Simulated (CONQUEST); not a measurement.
## NbC (Niobocarbide) under changes of volume

One of the cells (10.934 Å³/atom); the others are scaled copies at fixed shape and fractional positions:

```
CELL_PARAMETERS angstrom
3.13892 0.00000 0.00000
0.00000 3.13892 0.00000
0.00000 0.00000 4.43911
ATOMIC_POSITIONS crystal
Nb 0.00000 0.00000 0.00000
Nb 0.50000 0.50000 0.50000
C 0.00000 0.00000 0.50000
C 0.50000 0.50000 0.00000
```

```yaml
Program: CONQUEST 1.3
Functional: PBE
Potentials_or_basis: PseudoDojo NC PBE, DZP, grid of 32 × 32 × 48 points
k_mesh: 8 × 8 × 6
Occupations: fermi-dirac, width 0.05 eV
Spin: no spin polarisation
```

```tsv
volume (Å³/atom)	energy over the lowest point (meV/atom)	pressure (GPa)
10.488	73.99	30.0
10.711	37.53	21.7
10.934	14.14	12.5
11.604	0.00	-5.3
11.827	?	?
```

Q: What does the run at 11.827 Å³/atom give?

A: Energy over the lowest point 11.24 meV/atom; pressure -11.1 GPa.

Worked out: A Birch-Murnaghan fit of order 2 (a polynomial in V^(-2/3)) to the other rows has its minimum at 11.38 Å³/atom with B0 = V·E''(V) = 315 GPa. It gives 12.13 meV/atom at 11.827 Å³/atom, against the run's 11.24, and -dE/dV = -11.3 GPa, against -11.1.

Energies are extrapolated to zero smearing.

Caveats: the basis of atomic orbitals isn't converged, which shifts pressures, moduli and gaps; the run breaks the cell's symmetry a little.

Time and hardware: 5 timed runs behind this (PBE equation of state) needed 5.2 to 6.5 min of wall time each (median 5.3 min), on one thread of Intel Xeon Platinum 8259CL (Skylake/Cascade Lake). Launch command: `OMP_NUM_THREADS=1 Conquest`. The hosts were shared, so the times are rough.
